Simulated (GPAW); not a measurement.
The system is GaP.

```
Ga P
1.0
     3.84172    0.00000    0.00000
    -1.92086    3.32703    0.00000
     0.00000    0.00000    6.33293
Ga P
2 2
Direct
  0.33333 0.66667 0.00005
  0.66667 0.33333 0.50005
  0.33333 0.66667 0.37395
  0.66667 0.33333 0.87395
```

Measurements of this composition are mostly on another form, of space group No. 216.

```yaml
Program: GPAW 26.7.0
Task: relaxation of cell and atoms
Functional: TPSS
Dispersion: D3
Potentials_or_basis: GPAW PAW data sets (gpaw-data 1.2.1)
Cutoff: 600 eV
Basis: pw
k_mesh: 6 × 6 × 3
Occupations: fermi-dirac, width 0.05 eV
Spin: no spin polarisation
```

At the start: pressure 2.0 GPa; volume 20.24 Å³/atom.

Problem. Where does the relaxation end?

Solution. Over 5 steps the energy falls by 2.7 meV/atom and the volume is 20.68 Å³/atom (+2.2 %); space group P6_3mc (No. 186, to 0.05 Å).

The path:
```tsv
step	energy change (eV)	largest force (eV/Å)	pressure (GPa)	volume (Å³)
1	0.0000	0.0334	1.96	80.94
2	-0.0025	0.0221	1.71	81.16
3	-0.0107	0.0335	0.09	82.62
4	-0.0108	0.0237	0.02	82.68
5	-0.0109	0.0035	-0.02	82.72
```

Final structure:
```cif
data_structure
_symmetry_space_group_name_H-M 'P 1'
_symmetry_Int_Tables_number 1
_cell_length_a 3.8685
_cell_length_b 3.8685
_cell_length_c 6.3827
_cell_angle_alpha 90.000
_cell_angle_beta 90.000
_cell_angle_gamma 120.000
_cell_volume 82.72
loop_
_atom_site_label
_atom_site_type_symbol
_atom_site_fract_x
_atom_site_fract_y
_atom_site_fract_z
_atom_site_occupancy
Ga1 Ga 0.33333 0.66667 0.00031 1
Ga2 Ga 0.66667 0.33333 0.50031 1
P1 P 0.33333 0.66667 0.37369 1
P2 P 0.66667 0.33333 0.87369 1
```

Caveat: the data sets keep Ga 3d, Li 1s and Be 1s frozen, and some such compounds lay over 1.5 % in volume off other programs; the real-space grid changes only in steps as the cell moves; the PAW data sets were made with another functional, which shifts forces and pressure a little; an odd mesh through Γ misses points on the zone boundary, where band edges often lie.

Run time: the TPSS+D3 cell relaxation behind this (4 atoms in its input) took 4.6 min of wall time on one thread of Arm Neoverse V2. The host was shared, so the time is rough.
